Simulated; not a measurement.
A crystal relaxed with r2SCAN+rVV10 has space group Ibam (No. 72) and a = 5.991 Å, b = 11.329 Å, c = 6.004 Å.

```csv
atom,site,x,y,z
Be,4a,0.0000,0.0000,0.2500
Xx,8j,0.2239,0.1186,0.0000
```

The r2SCAN gap is indirect, 4.25 eV (Σ₀–Γ (0.12 of the way from Σ₀) to G₀–X (0.65 of the way from G₀)), below the direct gap of 4.53 eV at Γ. With HSE06 the valence top lies at Γ and the conduction bottom at G₀–X (0.65 of the way from G₀), 4.78 eV higher; the smallest vertical gap, at Γ, is 4.99 eV. With PBE the valence top lies at Σ₀–Γ (0.10 of the way from Σ₀) and the conduction bottom at G₀–X (0.60 of the way from G₀), 3.81 eV higher; the smallest vertical gap, at Γ, is 4.07 eV. Meshes: r2SCAN 6×6×6, HSE06 4×4×4, PBE 6×6×6.

**Question.** Which element is Xx?
A. I
B. Br
C. F
D. Cl

**Answer.** A. Xx is I: BeI2 (started from an entry of an open crystallographic database). Be has 4 I at 2.42 Å; I has 2 Be at 2.42 Å.

Spin-unpolarised throughout; all numbers are computed.

Spin-orbit coupling is left out, which matters wherever the heavy atoms make up the band edges.

Where an edge lies off the special points, it is a point of the mesh or the k point where a search put PBE's edge or least direct gap, reused for the other functionals, whose own edges may lie a little apart; PBE's own value is read along its path and can be a few hundredths of an eV high.

Time and hardware: 7 timed runs behind this (inputs of 6 atoms) took 13 s to 2.6 min of wall time each (median 44 s), on 2 threads of AMD EPYC 7R13 (Zen 3), plus one NVIDIA H100 GPU for 2 of the runs. Of these: PBE band structure, 18 s on 2 threads; r2SCAN+rVV10 relaxation, 2.3 min on 2 threads. This isn't a like-for-like benchmark. The hosts were shared, so the times are rough. The program was a development build.
